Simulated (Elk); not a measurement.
The system is TlBiTe2.

```xyz
4
Lattice="2.2633 1.3067 7.7059 -2.2633 1.3067 7.7059 0.0000 -2.6135 7.7059" Properties=species:S:1:pos:R:3 pbc="T T T"
Bi    0.0000    0.0000   11.5588
Tl    0.0000    0.0000    0.0000
Te    0.0000    0.0000    5.7794
Te    0.0000    0.0000   17.3382
```

Base run:

```yaml
Program: Elk 11.2.3 (patched build)
Functional: TB-mBJ
Potentials_or_basis: APW+lo
rgkmax: 8
k_mesh: 7 × 7 × 7
Occupations: fermi-dirac, width 0.05 eV
Spin: no spin polarisation
```

Its results: band gap on the k mesh 0.54 eV, direct.

**Question.** The run is repeated on the same cell with these changes: functional from TB-mBJ to LDA. What comes out?

**Answer.** Band gap on the k mesh 0.27 eV, direct.

Caveats: spin-orbit coupling is left out, which as a rule narrows the gap of such compounds by several tenths of an eV; some core charge leaks from the spheres; this is a model potential without an energy functional, so only levels have meaning (some runs).

Wall time of the runs with 4 atoms in the input: LDA band structure, 1.7 min; TB-mBJ band structure, 22 min. They ran on 4 threads of Arm Neoverse V1. Launch command: `OMP_NUM_THREADS=4 elk`. The times give a sense of scale, and aren't a controlled comparison. The hosts were shared with other jobs, which can slow a run.
